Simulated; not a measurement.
CuPd (Cmmm); total moment held at 1.2 μB.

```
Cu Pd
1.0
     1.51733   -2.19697    0.00000
     1.51733    2.19697    0.00000
     0.00000    0.00000    4.18800
Cu Pd
1 1
Direct
  0.00000 0.00000 0.00000
  0.50000 0.50000 0.50000
```

The source of the geometry is a structure from the Materials Project; atoms and cell stay fixed.

Functional, mesh and filling: PBE, 11×11×7 k mesh, Fermi–Dirac smearing of 0.03 eV. LAPW is all-electron LAPW. Site moments are integrated in spheres about the atoms. Start moments (μB): Cu1 0.6, Pd2 0.6.

Iteration by iteration:

```csv
iteration,Harris–Foulkes energy less the last (meV),density residual (eV),M (μB),∫|m| (μB)
1,-2039.280,2.3e+00,1.2000,1.2001
2,-74.546,1.9e-01,1.2000,1.2001
3,-28.933,1.6e-01,1.2000,1.2001
4,-86.884,1.4e-01,1.2000,1.2002
5,-0.028,2.2e-02,1.2000,1.2002
6,-0.263,4.3e-03,1.2000,1.2002
7,-0.020,8.8e-05,1.2000,1.2002
8,-0.037,1.7e-04,1.2000,1.2002
9,-0.002,1.3e-05,1.2000,1.2002
10,0.000,9.2e-07,1.2000,1.2002
11,0.000,8.9e-08,1.2000,1.2002
12,0.000,6.6e-08,1.2000,1.2002
13,0.000,5.9e-09,1.2000,1.2002
```

Site moments (μB): Cu1 0.37, Pd2 0.71. Cell moment 1.20 μB.

The runs typed with the search for lower states off end where their start leads. The magnetic state is the one that this cell and start allow. It needn't be the compound's measured order, which may need a larger cell or be absent.

Time and hardware: the run behind this (2 atoms in its input) needed 86 s of wall time on one thread of Intel Xeon 6975P-C (Granite Rapids), with a peak memory of 0.87 GiB. Command: `dft run input.yaml --threads 1 --pin off --max-ram 3072MiB --backend cpu --events-out ev --progress --plain --runs-dir out`. The host was shared with other jobs. The program was a development build.
